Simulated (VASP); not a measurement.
Write the native input for VASP 6.6.1 that does the following.

```
Task                   : single point
Functional             : PBE
Dispersion             : D3(BJ)
Potentials or basis    : VASP PAW PBE potentials, release 64 (Sc_sv, C)
Cutoff                 : 520 eV
k mesh                 : 15 × 15 × 1
Occupations            : gaussian, width 0.1 eV
Spin                   : no spin polarisation
Dipole correction      : yes
Further INCAR settings : ALGO = Fast; EDIFF = 1e-06; NBANDS = 20
```

The structure of Sc2C lies in POSCAR:

```
Sc2C
1.0
    3.2870190697      0.0000000000      0.0000000000
   -1.6435095349      2.8466420171      0.0000000000
    0.0000000000      0.0000000000     30.9232404882
Sc C
2 1
Direct
    0.3333333333      0.6666666667      0.4601978932
    0.6666666667      0.3333333333      0.5398021068
    0.0000000000      0.0000000000      0.5000000000
```

These files were run (other wordings do the same):

INCAR

```
SYSTEM = Sc2C
PREC     = Accurate       ! precision mode
ENCUT    = 520            ! plane-wave cutoff, eV
EDIFF    = 1E-6           ! SCF threshold, eV
ISMEAR   = 0              ! smearing method
SIGMA    = 0.1            ! smearing width, eV
LREAL    = .False.        ! projectors in reciprocal space
LASPH    = .True.         ! aspherical terms in the spheres
NELM     = 100            ! most SCF steps
ALGO     = Fast           ! electronic algorithm
ISIF     = 2              ! what is computed and relaxed
LWAVE    = .False.        ! write WAVECAR
LCHARG   = .True.         ! write CHGCAR
LDIPOL   = .True.       
IDIPOL   = 3            
DIPOL    = 0.5 0.5 0.500
GGA      = PE             ! functional
IVDW     = 12             ! dispersion correction
LELF     = .True.         ! ELF
LVHAR    = .True.       
LVACPOTAV= .True.       
NBANDS   = 20             ! bands
```

KPOINTS

```
regular mesh
0
Gamma
  15 15 1
  0 0 0
```

Potentials or basis: VASP PAW PBE potentials, release 64 (Sc_sv, C).

Run with:

```bash
$ cat potpaw_PBE.64/Sc_sv/POTCAR potpaw_PBE.64/C/POTCAR > POTCAR
$ mpirun -np 1 vasp_std > vasp.out
```

It gave:

- Largest force: 0.134 eV/Å
- Band gap on the k mesh: none (metal or under the smearing width)
- Dispersion energy per atom: -0.215 eV
- Work function of the upper face: 4.11 eV
- Work function of the lower face: 4.11 eV

Run time: 3.6 min on 1 thread of Intel(R) Xeon(R) Platinum 8375C CPU @ 2.90GHz (Ice Lake) (shared host), peak memory 0.46 GiB.
